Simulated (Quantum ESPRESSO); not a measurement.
# TaSe2 (P-3m1) in Quantum ESPRESSO: settings compared, part 2 of 2

Quantum ESPRESSO 7.5.

**3. Single point, LDA, 22.06 Å³/atom**

Contents of pw.in:

```
&CONTROL
  calculation = 'scf'
  prefix = 'pwscf'
  outdir = './tmp'
  pseudo_dir = './pseudo'
  tstress = .true.
  disk_io = 'nowf'
/
&SYSTEM
  ibrav = 0
  nat = 3
  ntyp = 2
  ecutwfc = 56
  ecutrho = 448
  nbnd = 19
  occupations = 'smearing'
  smearing = 'fd'
  degauss = 0.00367493
/
&ELECTRONS
  conv_thr = 6d-10
  electron_maxstep = 120
  mixing_beta = 0.5
/
ATOMIC_SPECIES
Ta   180.9479 ta_lda_v1.uspp.F.UPF
Se    78.9710 se_lda_v1.uspp.F.UPF
CELL_PARAMETERS angstrom
   3.4381980296    0.0000000000    0.0000000000
  -1.7190990148    2.9775668369    0.0000000000
   0.0000000000    0.0000000000    6.4648753566
ATOMIC_POSITIONS crystal
Ta     0.0000000000    0.0000000000    0.0000000000
Se     0.3333333333    0.6666666667    0.2466072700
Se     0.6666666667    0.3333333333    0.7533927300
K_POINTS automatic
9 9 4 0 0 0
```

Potentials or basis: GBRV 1.5 LDA.

Run with:

```sh
OMP_NUM_THREADS=1 mpirun -n 2 pw.x -nk 2 -in pw.in > pw.out
```

pw.out:

```text
This program is part of the open-source Quantum ESPRESSO suite
     for quantum simulation of materials; please cite
[... 13 lines left out ...]
     --------------------
     sticks:   dense  smooth     PW     G-vecs:    dense   smooth      PW
     Sum        1285     649    199                71351    25331    4141

     Using Slab Decomposition

     bravais-lattice index     =            0
     lattice parameter (alat)  =       6.4973  a.u.
     unit-cell volume          =     446.6313 (a.u.)^3
     number of atoms/cell      =            3
     number of atomic types    =            2
     number of electrons       =        25.00
     number of Kohn-Sham states=           19
     kinetic-energy cutoff     =      56.0000  Ry
     charge density cutoff     =     448.0000  Ry
     scf convergence threshold =      6.0E-10
     mixing beta               =       0.5000
     number of iterations used =            8  plain     mixing
     Exchange-correlation= SLA  PZ   NOGX NOGC
                           (   1   1   0   0   0   0   0)

     celldm(1)=   6.497253  celldm(2)=   0.000000  celldm(3)=   0.000000
     celldm(4)=   0.000000  celldm(5)=   0.000000  celldm(6)=   0.000000
[... 198 lines left out ...]

          k = 0.0000 0.0000 0.0000 (  3227 PWs)   bands (ev):

   -59.0110 -25.4772 -25.4741 -25.4741  -5.4202  -3.8661   2.9463   6.2231
     6.2231   8.3470   9.4710   9.6125   9.6125   9.7341   9.7341  13.8059
    13.8059  14.1484  14.8859
[... 249 lines left out ...]
   -59.0013 -25.6662 -25.5815 -25.4253  -3.5640  -3.3915   3.6735   4.5685
     5.3894   5.8968   6.1184   6.7093  10.3450  11.0612  11.9727  13.1091
    14.7027  15.3649  16.6773

     the Fermi energy is     9.6069 ev

!    total energy              =    -228.47371926 Ry
     estimated scf accuracy    <          2.9E-10 Ry
     smearing contrib. (-TS)   =      -0.00118478 Ry
     internal energy E=F+TS    =    -228.47253448 Ry

     The total energy is F=E-TS. E is the sum of the following terms:
     one-electron contribution =     -70.48554479 Ry
     hartree contribution      =      44.52171297 Ry
     xc contribution           =    -100.77200310 Ry
     ewald contribution        =    -101.73669956 Ry

     convergence has been achieved in   9 iterations

     Computing stress (Cartesian axis) and pressure

     negative rho (up, down):  9.790E-02 0.000E+00
          total   stress  (Ry/bohr**3)                   (kbar)     P=       16.21
   0.00003697   0.00000000   0.00000000            5.44        0.00        0.00
   0.00000000   0.00003697   0.00000000            0.00        5.44        0.00
   0.00000000   0.00000000   0.00025657            0.00        0.00       37.74

=------------------------------------------------------------------------------=
   JOB DONE.
=------------------------------------------------------------------------------=
```

Run time: 38 s. Hardware: 2 MPI ranks of Intel Xeon Platinum 8488C (Sapphire Rapids), shared host; peak memory 0.62 GiB.

Results:

```yaml
Free_energy: -3108.5433 eV
Pressure: 1.6 GPa
Band_gap_on_the_k_mesh: none (metal or under the smearing width)
```

**4. Single point, LDA, 22.53 Å³/atom**

Changes to pw.in since step 3:

```diff
@@ -28,5 +28,5 @@
 CELL_PARAMETERS angstrom
-   3.4381980296    0.0000000000    0.0000000000
-  -1.7190990148    2.9775668369    0.0000000000
-   0.0000000000    0.0000000000    6.4648753566
+   3.4624114895    0.0000000000    0.0000000000
+  -1.7312057448    2.9985363083    0.0000000000
+   0.0000000000    0.0000000000    6.5104041478
 ATOMIC_POSITIONS crystal
```

Run with:

```sh
OMP_NUM_THREADS=1 mpirun -n 2 pw.x -nk 2 -in pw.in > pw.out
```

Wall time 33 s (2 MPI ranks of Intel Xeon Platinum 8488C (Sapphire Rapids), shared host); peak memory 0.64 GiB.

Results (log left out):

- Free energy: -3108.5471 eV
- Pressure: -0.8 GPa
- Band gap on the k mesh: none (metal or under the smearing width)

**5. Single point, LDA, 23.00 Å³/atom**

Changes to pw.in since step 4:

```diff
@@ -28,5 +28,5 @@
 CELL_PARAMETERS angstrom
-   3.4624114895    0.0000000000    0.0000000000
-  -1.7312057448    2.9985363083    0.0000000000
-   0.0000000000    0.0000000000    6.5104041478
+   3.4862909440    0.0000000000    0.0000000000
+  -1.7431454721    3.0192165225    0.0000000000
+   0.0000000000    0.0000000000    6.5553049057
 ATOMIC_POSITIONS crystal
```

Run with:

```sh
OMP_NUM_THREADS=1 mpirun -n 2 pw.x -nk 2 -in pw.in > pw.out
```

Run time: 36 s. Hardware: 2 MPI ranks of Intel Xeon Platinum 8488C (Sapphire Rapids), shared host; peak memory 0.64 GiB.

The run converged. Its results:

```yaml
Free_energy: -3108.5305 eV
Pressure: -3.0 GPa
Band_gap_on_the_k_mesh: none (metal or under the smearing width)
```

**6. Single point, LDA, 23.47 Å³/atom**

Changes to pw.in since step 5:

```diff
@@ -28,5 +28,5 @@
 CELL_PARAMETERS angstrom
-   3.4862909440    0.0000000000    0.0000000000
-  -1.7431454721    3.0192165225    0.0000000000
-   0.0000000000    0.0000000000    6.5553049057
+   3.5098476785    0.0000000000    0.0000000000
+  -1.7549238393    3.0396172530    0.0000000000
+   0.0000000000    0.0000000000    6.5995988500
 ATOMIC_POSITIONS crystal
```

Potentials or basis: GBRV 1.5 LDA.

Run with:

```sh
OMP_NUM_THREADS=1 mpirun -n 2 pw.x -nk 2 -in pw.in > pw.out
```

It took 36 s on 2 MPI ranks of Intel Xeon Platinum 8488C (Sapphire Rapids), shared host; peak memory 0.66 GiB.

It converged, with:

```yaml
Free_energy: -3108.4957 eV
Pressure: -4.9 GPa
Band_gap_on_the_k_mesh: none (metal or under the smearing width)
```

**7. Single point, LDA, 23.94 Å³/atom**

Changes to pw.in since step 6:

```diff
@@ -28,5 +28,5 @@
 CELL_PARAMETERS angstrom
-   3.5098476785    0.0000000000    0.0000000000
-  -1.7549238393    3.0396172530    0.0000000000
-   0.0000000000    0.0000000000    6.5995988500
+   3.5330923803    0.0000000000    0.0000000000
+  -1.7665461902    3.0597477552    0.0000000000
+   0.0000000000    0.0000000000    6.6433060764
 ATOMIC_POSITIONS crystal
```

Run with:

```sh
OMP_NUM_THREADS=1 mpirun -n 2 pw.x -nk 2 -in pw.in > pw.out
```

It took 34 s on 2 MPI ranks of Intel Xeon Platinum 8488C (Sapphire Rapids), shared host; peak memory 0.66 GiB.

Results (log left out):

| Item | Value |
| --- | --- |
| Free energy | -3108.4447 eV |
| Pressure | -6.7 GPa |
| Band gap on the k mesh | none (metal or under the smearing width) |

**8. Single point, LDA, 24.41 Å³/atom**

Changes to pw.in since step 7:

```diff
@@ -28,5 +28,5 @@
 CELL_PARAMETERS angstrom
-   3.5330923803    0.0000000000    0.0000000000
-  -1.7665461902    3.0597477552    0.0000000000
-   0.0000000000    0.0000000000    6.6433060764
+   3.5560351814    0.0000000000    0.0000000000
+  -1.7780175908    3.0796168039    0.0000000000
+   0.0000000000    0.0000000000    6.6864456363
 ATOMIC_POSITIONS crystal
```

Run with:

```sh
OMP_NUM_THREADS=1 mpirun -n 2 pw.x -nk 2 -in pw.in > pw.out
```

Run time: 45 s. Hardware: 2 MPI ranks of Intel Xeon Platinum 8488C (Sapphire Rapids), shared host; peak memory 0.68 GiB.

The run converged. Its results:

```yaml
Free_energy: -3108.3791 eV
Pressure: -8.3 GPa
Band_gap_on_the_k_mesh: none (metal or under the smearing width)
```

**9. Single point, LDA, 24.88 Å³/atom**

Changes to pw.in since step 8:

```diff
@@ -28,5 +28,5 @@
 CELL_PARAMETERS angstrom
-   3.5560351814    0.0000000000    0.0000000000
-  -1.7780175908    3.0796168039    0.0000000000
-   0.0000000000    0.0000000000    6.6864456363
+   3.5786856977    0.0000000000    0.0000000000
+  -1.7893428489    3.0992327264    0.0000000000
+   0.0000000000    0.0000000000    6.7290356103
 ATOMIC_POSITIONS crystal
```

Potentials or basis: GBRV 1.5 LDA.

Run with:

```sh
OMP_NUM_THREADS=1 mpirun -n 2 pw.x -nk 2 -in pw.in > pw.out
```

Run time: 44 s. Hardware: 2 MPI ranks of Intel Xeon Platinum 8488C (Sapphire Rapids), shared host; peak memory 0.7 GiB.

It converged, with:

* Free energy: -3108.3004 eV
* Pressure: -9.7 GPa
* Band gap on the k mesh: none (metal or under the smearing width)

**10. Equation of state, LDA**

No new run: the results of the series are fitted here.

Results:

```yaml
Equilibrium_volume: 22.38 Å³/atom
Bulk_modulus_at_fixed_shape_and_positions: 114 GPa
Pressure_derivative_of_the_bulk_modulus: 4.3
```

Energy against volume, from the lowest point:
| volume (Å³/atom) | energy (meV/atom) |
| --- | --- |
| 22.061 | 1.25 |
| 22.531 | 0.00 |
| 23.000 | 5.53 |
| 23.469 | 17.11 |
| 23.939 | 34.12 |
| 24.408 | 56.00 |
| 24.878 | 82.24 |

Caveat: the cell was scaled at fixed shape and fractional positions, which overstates the stiffness of a crystal with free parameters, most of all of layers and chains. The run has no spin-orbit coupling, so splittings on Ta are missing.
